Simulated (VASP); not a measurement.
# Find the fault: Pd, density of states

Pd, P6_3/mmc (no. 194), 2 atoms in the cell. PBE; PAW potentials Pd (PBE set).

The run ends normally, but its results are wrong: centre of the states within 12 eV below the valence top -2.528 in place of -2.381 eV; states at the Fermi level 1.598 in place of 3.148 states/eV/atom; density of states by 0.5 eV bins off by up to 28 % of the largest value.

The input:

INCAR.step1:
```
  GGA = PE
  ISMEAR = 1
  SIGMA = 0.1
  LWAVE = False
  LCHARG = True
  NBANDS = 26
  PREC = Accurate
  LASPH = True
  LREAL = False
  ALGO = Normal
  EDIFF = 1E-6
  NELM = 120
  GGA_COMPAT = False
  ENCUT = 290
  LMAXMIX = 4
```

INCAR.step2:
```
  GGA = PE
  ISMEAR = 0
  LWAVE = False
  LCHARG = False
  NBANDS = 26
  PREC = Accurate
  LASPH = True
  LREAL = False
  ALGO = Normal
  EDIFF = 1E-6
  NELM = 79
  GGA_COMPAT = False
  ENCUT = 290
  LMAXMIX = 4
  NEDOS = 2001
  LORBIT = 11
  EMIN = -8.0625
  EMAX = 16.9375
  ICHARG = 11
  SIGMA = 0.5
```

KPOINTS.step1:
```
k-points
0
Gamma
  12 12 7
```

KPOINTS.step2:
```
Automatic mesh
0
Gamma
  15 15 8
  0 0 0
```

POSCAR:
```
Pd
1.0
    2.7836650458      0.0000000000      0.0000000000
   -1.3918325229      2.4107246453      0.0000000000
    0.0000000000      0.0000000000      4.6288930000
Pd
2
Direct
    0.3333333333      0.6666666667      0.2500000000
    0.6666666667      0.3333333333      0.7500000000
```

Commands (each step's output is kept before the next begins):
```
cat potpaw_PBE.64/Pd/POTCAR > POTCAR
cp INCAR.step1 INCAR
cp KPOINTS.step1 KPOINTS
mpirun -np 1 vasp_std > vasp.out
cp INCAR.step2 INCAR
cp KPOINTS.step2 KPOINTS
mpirun -np 1 vasp_std > vasp.out
```

## Answer

Cause: broadening that wipes out the structure. Gaussian smearing broadens the density of states by SIGMA, and hides all that is narrower.

Changes that mend it:
```
(step 2)
- ISMEAR = 0
- SIGMA = 0.5
+ ISMEAR = -5
```

The faulty run was also given a lower NELM, to keep it short.

The working inputs serve as the yardstick here. Their own meshes and cutoffs needn't be converged.

Run times: 3 timed runs behind this (inputs of 2 atoms) needed 17 s to 17 min of wall time each, on one MPI rank of Intel Xeon 6975P-C (Granite Rapids). Of these: PBE relaxation, 17 min. The hosts were shared with other jobs.
